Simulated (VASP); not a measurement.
# CdO (P6_3mc) in VASP: equation of state

How stiff is CdO in PBE, and what volume does it want? The cell is scaled to several volumes.

All numbers are computed with VASP 6.6.1; they aren't measurements. Logs are shortened: lines on timing, memory, paths and dates and some standing lists are left out, and cuts for length are marked.

### 1 The structure

The structure is hexagonal, space group P6_3mc (No. 186). Conventional cell: a = 3.644 Å, b = 3.644 Å, c = 5.728 Å, α = 90.00°, β = 90.00°, γ = 120.00°. Around Cd (site symmetry 3m) lie 4 O at 2.20 to 2.22 Å. Around O (site symmetry 3m) lie 4 Cd at 2.20 to 2.22 Å.

Measurements of this composition are mostly on another form, of space group No. 225.

### 2 Equation of state, PBE, 15.48 Å³/atom (volume scaled by 0.94)

INCAR reads:

```
PREC     = Accurate       # precision mode
ENCUT    = 520            # plane-wave cutoff, eV
EDIFF    = 1E-7           # SCF threshold, eV
ISMEAR   = -1             # smearing method
SIGMA    = 0.05           # smearing width, eV
LREAL    = False          # projectors in reciprocal space
LASPH    = True           # aspherical terms in the spheres
NELM     = 100            # most SCF steps
ALGO     = Normal         # electronic algorithm
ISIF     = 2              # what is computed and relaxed
LWAVE    = False          # write WAVECAR
LCHARG   = False          # write CHGCAR
GGA      = PE             # functional
NBANDS   = 26             # bands
```

KPOINTS reads:

```
Automatic mesh
0
Gamma
  8 8 5
```

POSCAR reads:

```
CdO
1.0
    3.5695085438      0.0000000000      0.0000000000
   -1.7847542720      3.0912850780      0.0000000000
    0.0000000000      0.0000000000      5.6115532540
Cd O
2 2
Direct
    0.3333333333      0.6666666667      0.9986615200
    0.6666666667      0.3333333333      0.4986615200
    0.3333333333      0.6666666667      0.3862384800
    0.6666666667      0.3333333333      0.8862384800
```

Potentials or basis: VASP PAW PBE potentials, release 64 (Cd, O).

Started as:

```sh
$ cat potpaw_PBE.64/Cd/POTCAR potpaw_PBE.64/O/POTCAR > POTCAR
$ mpirun -np 1 vasp_std > vasp.out
```

OUTCAR:

```text
PREC = Accurate
   ENCUT = 520
   EDIFF = 1E-7
   ISMEAR = -1
   LREAL = False
   LASPH = True
   NELM = 100
   ISIF = 2
   GGA = PE

 Found     30 irreducible k-points:

 Following reciprocal coordinates:
            Coordinates               Weight
  0.000000  0.000000  0.000000      1.000000
  0.125000  0.000000  0.000000      6.000000
  0.250000  0.000000  0.000000      6.000000
  0.375000 -0.000000  0.000000      6.000000
  0.500000  0.000000  0.000000      3.000000
  0.125000  0.125000  0.000000      6.000000
   k-points           NKPTS =     30   k-points in BZ     NKDIM =     30   number of bands    NBANDS=     26
   number of dos      NEDOS =    301   number of ions     NIONS =      4
   total plane-waves  NPLWV =  32928
   dimension x,y,z NGX =    28 NGY =   28 NGZ =   42
   dimension x,y,z NGXF=    56 NGYF=   56 NGZF=   84
   ions per type =               2   2
   NGX,Y,Z   is equivalent  to a cutoff of  13.04, 13.04, 12.44 a.u.
   NGXF,Y,Z  is equivalent  to a cutoff of  26.08, 26.08, 24.89 a.u.
 SYSTEM =  unknown system
   PREC   = accura    normal or accurate (medium, high low for compatibility)
   ISTART =      0    job   : 0-new  1-cont  2-samecut
   ICHARG =      2    charge: 1-file 2-atom 10-const
   ISPIN  =      1    spin polarized calculation?
   LNONCOLLINEAR =      F non collinear calculations
   LSORBIT =      F    spin-orbit coupling
   LASPH  =      T    aspherical Exc in radial PAW
   ENCUT  =  520.0 eV  38.22 Ry    6.18 a.u.   6.64  6.64 10.43*2*pi/ulx,y,z
   NELM   =    100;   NELMIN=  2; NELMDL= -5     # of ELM steps
   EDIFF  = 0.1E-06   stopping-criterion for ELM
   LREAL  =      F    real-space projection
   EDIFFG = 0.1E-05   stopping-criterion for IOM
   NSW    =      0    number of steps for IOM
   IBRION =     -1    ionic relax: 0-MD 1-quasi-New 2-CG
   NFREE  =      0    steps in history (QN), initial steepest desc. (CG)
   ISIF   =      2    stress and relaxation
   ISYM   =      2    0-nonsym 1-usesym 2-fastsym
   POTIM  = 0.5000    time-step for ionic-motion
   TEBEG  =    0.0;   TEEND  =   0.0 temperature during run
   PSTRESS=    0.0 pullay stress
   NELECT =      36.0000    total number of electrons
   NUPDOWN=      -1.0000    fix difference up-down
   EMIN   =  10.00;   EMAX   =-10.00  energy-range for DOS
   EFERMI =   0.00;   METHOD = LEGACY
   ISMEAR =    -1;   SIGMA  =   0.05  broadening in eV -4-tet -1-fermi 0-gaus
   EFERMI_NEDOS =   21; number of points for ismear=-14 and -15
   IALGO  =     38    algorithm
   IMIX   =      4    mixing-type and parameters
     AMIX     =   0.40;   BMIX     =  1.00
     AMIX_MAG =   1.60;   BMIX_MAG =  1.00
  volume/ion in A,a.u.               =      15.48       104.46
  Fermi-wavevector in a.u.,A,eV,Ry     =   1.366361  2.582048 25.401295  1.866943
  Thomas-Fermi vector in A             =   2.492508
   LORBIT       =      0    0 simple, 1 ext, 2 COOP (PROOUT), +10 PAW based schemes
   GGA     = PE    functional components
   LHFCALC =     F    Hartree Fock is set to
   AEXX    =    0.0000 exact exchange contribution
   IVDW    =     0    specifies the selected vdW correction
   LEPSILON=     F    determine dielectric tensor
   LRPA    =     F    only Hartree local field effects (RPA)
 non-spin polarized calculation
  energy-cutoff  :      520.00
  volume of cell :       61.92
 maximum number of plane-waves:      1701
 NGX is ok and might be reduce to    28
   NGX = 13   NGY = 13   NGZ = 21

 number of electron      36.0000000 magnetization

 Free energy of the ion-electron system (eV)
  ---------------------------------------------------
  ext. energy  EPLUGINS =         0.00000000
  ---------------------------------------------------
  free energy    TOTEN  =       -15.22101628 eV

  energy without entropy =      -15.21986063  energy(sigma->0) =      -15.22043845

 E-fermi :   0.9069     XC(G=0): -10.4332

 val. band max:        0.8406759504   @ k =   0.0000   0.0000   0.0000
 cond. band min:       1.6022345000   @ k =   0.0000   0.0000   0.2000
 fundamental gap:      0.7615585496
 Fermi energy:         0.9069030805

 k-point     1 :       0.0000    0.0000    0.0000
  band No.  band energies     occupation
      1     -16.4055      2.00000
      2     -16.0780      2.00000
      3      -6.3890      2.00000
      4      -6.3890      2.00000
      5      -6.2831      2.00000
      6      -6.2043      2.00000
      7      -6.2043      2.00000
      8      -5.4868      2.00000
      9      -5.4868      2.00000
     10      -5.1931      2.00000
     11      -5.1931      2.00000
     12      -5.0289      2.00000
     13      -3.4590      2.00000
     14       0.1299      2.00000
     15       0.1299      2.00000
     16       0.5914      1.99637
     17       0.7270      1.94672
     18       0.8407      1.57988
     19       0.8407      1.57987
     20       5.0343      0.00000
     21       7.6633      0.00000
     22      12.8348      0.00000
     23      12.8348      0.00000
     24      13.6944      0.00000
     25      13.6944      0.00000
     26      14.2306      0.00000

 k-point     2 :       0.1250    0.0000    0.0000
  band No.  band energies     occupation
      1     -16.3643      2.00000
      2     -16.0616      2.00000
      3      -6.3857      2.00000
      4      -6.3312      2.00000
      5      -6.2195      2.00000
      6      -6.1575      2.00000
      7      -6.1223      2.00000
      8      -5.5229      2.00000
      9      -5.4913      2.00000
     10      -5.3352      2.00000
     11      -5.1832      2.00000
     12      -4.8903      2.00000
     13      -3.3158      2.00000
     14      -0.4037      2.00000
     15      -0.1132      2.00000
     16      -0.0570      2.00000
     17       0.6003      1.99566
     18       0.7292      1.94434
     19       1.7633      0.00000
     20       5.5643      0.00000
     21       7.7336      0.00000
     22      11.3000      0.00000
     23      12.7314      0.00000
     24      12.7874      0.00000
     25      14.0182      0.00000
     26      14.4104      0.00000

 k-point     3 :       0.2500    0.0000    0.0000
  band No.  band energies     occupation
      1     -16.2619      2.00000
      2     -16.0264      2.00000
      3      -6.3270      2.00000
      4      -6.2131      2.00000
      5      -6.1050      2.00000
      6      -5.9716      2.00000
      7      -5.9089      2.00000
      8      -5.5969      2.00000
      9      -5.4589      2.00000
     10      -5.4450      2.00000
     11      -5.1642      2.00000
     12      -4.7788      2.00000
     13      -2.9448      2.00000
     14      -1.5054      2.00000
     15      -0.8995      2.00000
     16      -0.5153      2.00000
     17       0.3467      1.99997
     18       0.4437      1.99981
     19       2.9833      0.00000
     20       6.6804      0.00000
     21       7.9303      0.00000
     22       9.3921      0.00000
     23      11.4061      0.00000
     24      12.7569      0.00000
     25      12.8453      0.00000
     26      14.0130      0.00000

 k-point     4 :       0.3750   -0.0000    0.0000
  band No.  band energies     occupation
      1     -16.1516      2.00000
      2     -16.0014      2.00000
      3      -6.2874      2.00000
      4      -6.1402      2.00000
      5      -5.9158      2.00000
      6      -5.6973      2.00000
      7      -5.6748      2.00000
      8      -5.6239      2.00000
      9      -5.3905      2.00000
     10      -5.3432      2.00000
     11      -5.1454      2.00000
     12      -4.7831      2.00000
     13      -2.7662      2.00000
     14      -2.3389      2.00000
     15      -1.5728      2.00000
     16      -0.9970      2.00000
     17      -0.0197      2.00000
     18       0.1342      2.00000
     19       4.3661      0.00000
     20       7.5495      0.00000
     21       7.7032      0.00000
     22       8.3671      0.00000
     23      10.4572      0.00000
     24      11.6742      0.00000
     25      12.9240      0.00000
     26      13.5992      0.00000

 k-point     5 :       0.5000    0.0000    0.0000
  band No.  band energies     occupation
      1     -16.0987      2.00000
      2     -15.9989      2.00000
      3      -6.2885      2.00000
      4      -6.1245      2.00000
      5      -5.8088      2.00000
      6      -5.7152      2.00000
      7      -5.5749      2.00000
      8      -5.4460      2.00000
      9      -5.2624      2.00000
     10      -5.1358      2.00000
     11      -5.1217      2.00000
     12      -4.9947      2.00000
     13      -3.0490      2.00000
     14      -2.5075      2.00000
     15      -1.6642      2.00000
     16      -1.2086      2.00000
     17      -0.2419      2.00000
     18      -0.0019      2.00000
     19       5.3918      0.00000
     20       6.6368      0.00000
     21       8.0418      0.00000
     22       8.3048      0.00000
     23      10.1469      0.00000
     24      11.4145      0.00000
     25      13.0353      0.00000
     26      13.3964      0.00000

 k-point     6 :       0.1250    0.1250    0.0000
  band No.  band energies     occupation
      1     -16.2925      2.00000
      2     -16.0361      2.00000
      3      -6.3245      2.00000
      4      -6.2646      2.00000
      5      -6.1161      2.00000
      6      -6.0813      2.00000
      7      -5.9540      2.00000
      8      -5.5674      2.00000
      9      -5.4840      2.00000
     10      -5.4316      2.00000
     11      -5.1706      2.00000
     12      -4.7969      2.00000
     13      -3.0538      2.00000
     14      -0.9731      2.00000
     15      -0.9491      2.00000
     16      -0.3441      2.00000
     17       0.4400      1.99982
     18       0.4807      1.99960
     19       2.6611      0.00000
     20       6.3862      0.00000
     21       7.8859      0.00000
     22      10.1018      0.00000
     23      11.2435      0.00000
     24      12.9976      0.00000
     25      13.2115      0.00000
     26      14.6425      0.00000

 [... further k-points ...]

------------------------ aborting loop because EDIFF is reached ----------------------------------------

  FORCE on cell =-STRESS in cart. coord.  units (eV):
  Direction    XX          YY          ZZ          XY          YZ          ZX
  --------------------------------------------------------------------------------------
  -------------------------------------------------------------------------------------
  Total        4.5687186      4.5687186      4.2923351     -0.0000000      0.0000000      0.0000000
  in kB      118.2154998    118.2154998    111.0640813     -0.0000000      0.0000000      0.0000000
  external PRESSURE =     115.8316937 kB  Pullay stress =       0.0000000 kB

 VOLUME and BASIS-vectors are now :
 -----------------------------------------------------------------------------
  energy-cutoff  :      520.00
  volume of cell :       61.92
      direct lattice vectors                 reciprocal lattice vectors
     3.569508544  0.000000000  0.000000000     0.280150611  0.161745031  0.000000000
    -1.784754272  3.091285078  0.000000000     0.000000000  0.323490062  0.000000000
     0.000000000  0.000000000  5.611553254     0.000000000  0.000000000  0.178203780

 POSITION                                       TOTAL-FORCE (eV/Angst)
 -----------------------------------------------------------------------------------
     -0.00000      2.06086      5.60404        -0.000000      0.000000     -0.037576
      1.78475      1.03043      2.79827        -0.000000     -0.000000     -0.037576
     -0.00000      2.06086      2.16740         0.000000     -0.000000      0.037576
      1.78475      1.03043      4.97317        -0.000000      0.000000      0.037576
 -----------------------------------------------------------------------------------
    total drift:                               -0.000000      0.000000      0.000381

  FREE ENERGIE OF THE ION-ELECTRON SYSTEM (eV)
  ---------------------------------------------------
  free  energy   TOTEN  =       -15.2210162757 eV

  energy  without entropy=      -15.2198606287  energy(sigma->0) =      -15.22043845
```

Wall time 39 s (1 thread of Intel Xeon Platinum 8488C (Sapphire Rapids), shared host); peak memory 0.19 GiB.

What came out:

- Free energy: -15.2210 eV
- Pressure: 11.6 GPa
- Largest force: 0.038 eV/Å
- Band gap on the k mesh: none (metal or under the smearing width)

### 3 Equation of state, PBE, 15.81 Å³/atom (volume scaled by 0.96)

INCAR reads:

```
SYSTEM = CdO
ALGO = Normal
EDIFF = 1E-7
ENCUT = 520
GGA = PE
ISIF = 2
ISMEAR = -1
LASPH = .True.
LCHARG = .False.
LREAL = .False.
LWAVE = .False.
NBANDS = 26
NELM = 100
PREC = Accurate
SIGMA = 0.05
```

KPOINTS reads:

```
k-points
0
Gamma
  8 8 5
  0 0 0
```

POSCAR reads:

```
CdO
1.0
    3.5946467562      0.0000000000      0.0000000000
   -1.7973233781      3.1130554085      0.0000000000
    0.0000000000      0.0000000000      5.6510725367
Cd O
2 2
Direct
    0.3333333333      0.6666666667      0.9986615200
    0.6666666667      0.3333333333      0.4986615200
    0.3333333333      0.6666666667      0.3862384800
    0.6666666667      0.3333333333      0.8862384800
```

Potentials or basis: VASP PAW PBE potentials, release 64 (Cd, O).

Started as:

```sh
$ cat potpaw_PBE.64/Cd/POTCAR potpaw_PBE.64/O/POTCAR > POTCAR
$ mpirun -np 1 vasp_std > vasp.out
```

Run time: 38 s. Hardware: 1 thread of Intel Xeon Platinum 8488C (Sapphire Rapids), shared host; peak memory 0.19 GiB.

The run converged. Its results:

- Free energy: -15.3051 eV
- Pressure: 8.7 GPa
- Largest force: 0.028 eV/Å
- Band gap on the k mesh: none (metal or under the smearing width)

### 4 Equation of state, PBE, 16.14 Å³/atom (volume scaled by 0.98)

INCAR reads:

```
SYSTEM = CdO
PREC = Accurate
ENCUT = 520
EDIFF = 1E-7
ISMEAR = -1
SIGMA = 0.05
LREAL = .FALSE.
LASPH = .TRUE.
NELM = 60
ALGO = Normal
ISIF = 2
LWAVE = .FALSE.
LCHARG = .FALSE.
GGA = PE
NBANDS = 26
```

KPOINTS reads:

```
Automatic mesh
0
G
  8 8 5
  0 0 0
```

POSCAR reads:

```
CdO
1.0
    3.6194382069      0.0000000000      0.0000000000
   -1.8097191035      3.1345254346      0.0000000000
    0.0000000000      0.0000000000      5.6900466824
Cd O
2 2
Direct
    0.3333333333      0.6666666667      0.9986615200
    0.6666666667      0.3333333333      0.4986615200
    0.3333333333      0.6666666667      0.3862384800
    0.6666666667      0.3333333333      0.8862384800
```

Started as:

```sh
$ cat potpaw_PBE.64/Cd/POTCAR potpaw_PBE.64/O/POTCAR > POTCAR
$ mpirun -np 1 vasp_std > vasp.out
```

Run time: 34 s. Hardware: 1 thread of Intel Xeon Platinum 8488C (Sapphire Rapids), shared host; peak memory 0.19 GiB.

The run converged. Its results:

```
Free energy            : -15.3665 eV
Pressure               : 6.1 GPa
Largest force          : 0.019 eV/Å
Band gap on the k mesh : none (metal or under the smearing width)
```

### 5 Equation of state, PBE, 16.80 Å³/atom (volume scaled by 1.02)

INCAR reads:

```
PREC     = Accurate       # precision mode
ENCUT    = 520            # plane-wave cutoff, eV
EDIFF    = 1E-7           # SCF threshold, eV
ISMEAR   = -1             # smearing method
SIGMA    = 0.05           # smearing width, eV
LREAL    = False          # projectors in reciprocal space
LASPH    = True           # aspherical terms in the spheres
NELM     = 100            # most SCF steps
ALGO     = Normal         # electronic algorithm
ISIF     = 2              # what is computed and relaxed
LWAVE    = False          # write WAVECAR
LCHARG   = False          # write CHGCAR
GGA      = PE             # functional
NBANDS   = 26             # bands
```

KPOINTS reads:

```
regular mesh
0
Gamma
  8 8 5
```

POSCAR reads:

```
CdO
1.0
    3.6680270680      0.0000000000      0.0000000000
   -1.8340135340      3.1766046227      0.0000000000
    0.0000000000      0.0000000000      5.7664322627
Cd O
2 2
Direct
    0.3333333333      0.6666666667      0.9986615200
    0.6666666667      0.3333333333      0.4986615200
    0.3333333333      0.6666666667      0.3862384800
    0.6666666667      0.3333333333      0.8862384800
```

Started as:

```sh
$ cat potpaw_PBE.64/Cd/POTCAR potpaw_PBE.64/O/POTCAR > POTCAR
$ mpirun -np 1 vasp_std > vasp.out
```

It took 39 s on 1 thread of Intel Xeon Platinum 8488C (Sapphire Rapids), shared host; peak memory 0.2 GiB.

Results (log left out):

```
Free energy            : -15.4307 eV
Pressure               : 1.7 GPa
Band gap on the k mesh : none (metal or under the smearing width)
```

### 6 Equation of state, PBE, 17.13 Å³/atom (volume scaled by 1.04)

INCAR reads:

```
PREC     = Accurate       # precision mode
ENCUT    = 520            # plane-wave cutoff, eV
EDIFF    = 1E-7           # SCF threshold, eV
ISMEAR   = -1             # smearing method
SIGMA    = 0.05           # smearing width, eV
LREAL    = F              # projectors in reciprocal space
LASPH    = T              # aspherical terms in the spheres
NELM     = 80             # most SCF steps
ALGO     = Normal         # electronic algorithm
ISIF     = 2              # what is computed and relaxed
LWAVE    = F              # write WAVECAR
LCHARG   = F              # write CHGCAR
GGA      = PE             # functional
NBANDS   = 26             # bands
```

KPOINTS is that of step 5.

POSCAR reads:

```
CdO
1.0
    3.6918460930      0.0000000000      0.0000000000
   -1.8459230465      3.1972325034      0.0000000000
    0.0000000000      0.0000000000      5.8038776773
Cd O
2 2
Direct
    0.3333333333      0.6666666667      0.9986615200
    0.6666666667      0.3333333333      0.4986615200
    0.3333333333      0.6666666667      0.3862384800
    0.6666666667      0.3333333333      0.8862384800
```

Potentials or basis: VASP PAW PBE potentials, release 64 (Cd, O).

Started as:

```sh
$ cat potpaw_PBE.64/Cd/POTCAR potpaw_PBE.64/O/POTCAR > POTCAR
$ mpirun -np 1 vasp_std > vasp.out
```

Run time: 39 s. Hardware: 1 thread of Intel Xeon Platinum 8488C (Sapphire Rapids), shared host; peak memory 0.2 GiB.

It converged, with:

```
Free energy            : -15.4375 eV
Pressure               : -0.2 GPa
Largest force          : 0.005 eV/Å
Band gap on the k mesh : none (metal or under the smearing width)
```

### 7 Equation of state, PBE, 17.46 Å³/atom (volume scaled by 1.06)

INCAR reads:

```
SYSTEM = CdO
PREC = Accurate
ENCUT = 520
EDIFF = 1E-7
ISMEAR = -1
SIGMA = 0.05
LREAL = .FALSE.
LASPH = .TRUE.
NELM = 100
ALGO = Normal
ISIF = 2
LWAVE = .FALSE.
LCHARG = .FALSE.
GGA = PE
NBANDS = 26
```

KPOINTS reads:

```
regular mesh
0
G
  8 8 5
  0 0 0
```

POSCAR reads:

```
CdO
1.0
    3.7153616703      0.0000000000      0.0000000000
   -1.8576808352      3.2175975907      0.0000000000
    0.0000000000      0.0000000000      5.8408460477
Cd O
2 2
Direct
    0.3333333333      0.6666666667      0.9986615200
    0.6666666667      0.3333333333      0.4986615200
    0.3333333333      0.6666666667      0.3862384800
    0.6666666667      0.3333333333      0.8862384800
```

Started as:

```sh
$ cat potpaw_PBE.64/Cd/POTCAR potpaw_PBE.64/O/POTCAR > POTCAR
$ mpirun -np 1 vasp_std > vasp.out
```

Wall time 37 s (1 thread of Intel Xeon Platinum 8488C (Sapphire Rapids), shared host); peak memory 0.2 GiB.

Results (log left out):

* Free energy: -15.4297 eV
* Pressure: -1.9 GPa
* Largest force: 0.013 eV/Å
* Band gap on the k mesh: none (metal or under the smearing width)

### 8 Equation of state, PBE

No new run: the results of the series are fitted here.

Results:

| Quantity | Value |
| --- | --- |
| Equilibrium volume | 17.11 Å³/atom |
| Bulk modulus at fixed shape and positions | 92 GPa |
| Pressure derivative of the bulk modulus | 4.7 |

Energy against volume, from the lowest point:
```csv
volume (Å³/atom),energy (meV/atom)
15.480,54.12
15.809,33.11
16.139,17.76
16.468,7.46
16.797,1.69
17.127,0.00
17.456,1.94
```

Caveat: the cell was scaled at fixed shape and fractional positions, which overstates the stiffness of a crystal with free parameters, most of all of layers and chains.
